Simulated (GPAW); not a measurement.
Runs of GPAW 26.7.0 on Nb3In. It takes space group Pm-3n (No. 223, cubic). Conventional cell: a = 5.303 Å, b = 5.303 Å, c = 5.303 Å, α = 90.00°, β = 90.00°, γ = 90.00°. In (site symmetry m-3) is surrounded by 12 Nb at 2.96 Å. Nb (site symmetry -4m2) is surrounded by 2 Nb at 2.65 Å and 4 In at 2.96 Å. 

| task | level | potentials or basis | cell | k mesh | optimizer | fmax | max steps | convergence | gap on the mesh (eV) | pressure (GPa) | V0 of scaled cells (Å³/atom) | relaxed volume (Å³/atom) | B0 (GPa) |
| --- | --- | --- | --- | --- | --- | --- | --- | --- | --- | --- | --- | --- | --- |
| single point | PBEsol | PAW data sets generated in the run's folder for this functional, pw | as given | 5 × 5 × 5 | - | - | - | - | none | -4.4 | - | - | - |
| relaxation of cell and atoms | PBEsol+D3 | PAW data sets generated in the run's folder for this functional, pw | relaxed | 4 × 4 × 4 | BFGS | 0.02 eV/Å | 60 | density=1e-05 forces=0.0001 | none | -0.1 | - | 17.50 | - |
| equation of state | PBEsol | PAW data sets generated in the run's folder for this functional, pw | as given | 5 × 5 × 5 | - | - | - | - | - | - | 18.14 | - | (b) |
| equation of state | LDA | the program's PAW data sets (release 1.2.1) made for this functional, pw | as given | 4 × 4 × 4 | - | - | - | - | - | - | 17.65 | - | 177 |
| relaxation of cell and atoms | PBEsol+D3(BJ) | PAW data sets generated in the run's folder for this functional, pw | relaxed | 4 × 4 × 4 | BFGS | 0.02 eV/Å | 60 | density=1e-05 forces=0.0001 | none | -0.1 | - | 17.44 | - |
| relaxation of cell and atoms | PBEsol | PAW data sets generated in the run's folder for this functional, pw | relaxed | 4 × 4 × 4 | BFGS | 0.02 eV/Å | 60 | density=1e-05 forces=0.0001 | none | 0.2 | - | 18.07 | - |
| relaxation of cell and atoms | PBEsol+D3(BJ)+ATM | PAW data sets generated in the run's folder for this functional, pw | relaxed | 4 × 4 × 4 | BFGS | 0.02 eV/Å | 60 | density=1e-05 forces=0.0001 | none | 0.0 | - | 17.56 | - |
| relaxation of cell and atoms | PBEsol+D4 | PAW data sets generated in the run's folder for this functional, pw | relaxed | 4 × 4 × 4 | BFGS | 0.02 eV/Å | 60 | density=1e-05 forces=0.0001 | none | 0.0 | - | (a) | - |

Alike in all rows: no spin polarisation; cutoff (eV) 600; smearing fermi-dirac 0.05 eV.

Estimate the missing entries.

(a) 17.89; (b) 168.

Caveats: the real-space grid changes only in steps as the cell moves (some runs); pairwise dispersion overbinds metals, which lowers pressure and volume (some runs).

A k mesh can miss the band edges, and the runs leave out spin-orbit coupling on In, Nb.

A gap of «none» marks a metal or a gap under the smearing width.

Not every run made on this cell is shown here.

Timing: 8 timed runs behind this (inputs of 8 atoms) needed 98 s to 11 min of wall time each (median 5.6 min), on one thread of Arm Neoverse V2 or Intel Xeon 6975P-C (Granite Rapids). For example: PBEsol single point, 98 s; PBEsol cell relaxation, 4.2 min; PBEsol+D3(BJ) cell relaxation, 5.6 min; PBEsol+D4 cell relaxation, 5.6 min; LDA equation of state, 6.3 min; PBEsol equation of state, 11 min. This isn't a like-for-like benchmark. The hosts were shared with other jobs.
